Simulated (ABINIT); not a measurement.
Wanted: the native input for an ABINIT 10.8.3 (patched build) run.

```
Task                : single point
Functional          : PBE
Potentials or basis : JTH PAW PBE v2.0
Cutoff              : 626 eV
k mesh              : 7 × 7 × 5
Occupations         : fermi-dirac, width 0.05 eV
Spin                : no spin polarisation
Fine-grid cutoff    : 1224.51 eV
```

The system is Nb2O5.

```
CELL_PARAMETERS angstrom
3.09110 -2.62631 0.00000
3.09110 2.62631 0.00000
-2.80016 0.00000 5.13074
ATOMIC_POSITIONS crystal
Nb 0.14808 0.22711 0.30113
Nb 0.78005 0.84879 0.71311
O 0.36001 0.80000 0.34246
O 0.76480 0.89422 0.04044
O 0.11235 0.23394 0.96140
O 0.20722 0.63827 0.65076
O 0.72255 0.29593 0.50544
```

The cell comes from a database or a generator and needn't be the stable form of this composition.

The cell isn't the ideal one: atoms moved at random, drawn with an rms of 0.05 Å.

One way to write it, as run:

run.abi

```
# Pseudopotentials
pp_dirpath "./"
pseudos "Nb.GGA_PBE-JTH.xml, O.GGA_PBE-JTH.xml"

# Structure
acell 7.6650223942 7.6650223942 11.0456737579
rprim
     0.7620768607    -0.6474865701     0.0000000000
     0.7620768607     0.6474865701     0.0000000000
    -0.4790593794     0.0000000000     0.8777824964
ntypat 2
znucl 41 8
natom 7
typat 1 1 2 2 2 2 2
xcart
     0.3165151147     0.2075569632     1.5450411626
     3.0380771237     0.1805349007     3.6587892715
     2.6267636888     1.1555562559     1.7570742478
     5.0149728107     0.3399070277     0.2074667239
    -1.6216439504     0.3193115361     4.9326757972
     0.7912817420     1.1320849591     3.3388617917
     1.7329174549    -1.1204320394     2.5933032649 Angstrom
chkprim 0
chksymtnons 0
tolsym 1.0e-6

# Plane-wave basis
ecut 23.0
pawecutdg 45.0
pawxcdev 0

# k points
kptopt 1
ngkpt 7 7 5
nshiftk 1
shiftk 0.0 0.0 0.0

# Exchange and correlation
ixc 11

# Bands and occupations
nband 34
occopt 3
tsmear 0.05 eV

# SCF cycle
nstep 100
tolvrs 1.0e-9

# Output
iomode 3
prtwf 0
prtden 0
prteig 0
prtebands 0
```

Potentials or basis: JTH PAW PBE v2.0.

Run with:

```bash
$ abinit run.abi > log 2>&1
```

It gave:

```json
{"Pressure": "-3.0 GPa", "Largest force": "1.263 eV/Å", "Band gap on the k mesh": "1.92 eV, indirect (least direct gap 2.48 eV)"}
```

Caveat: an odd mesh through Γ misses points on the zone boundary, where band edges often lie; the atomic spheres overlap.

Run time: 10 min on 1 thread of Arm Neoverse V2 (shared host), peak memory 0.43 GiB.
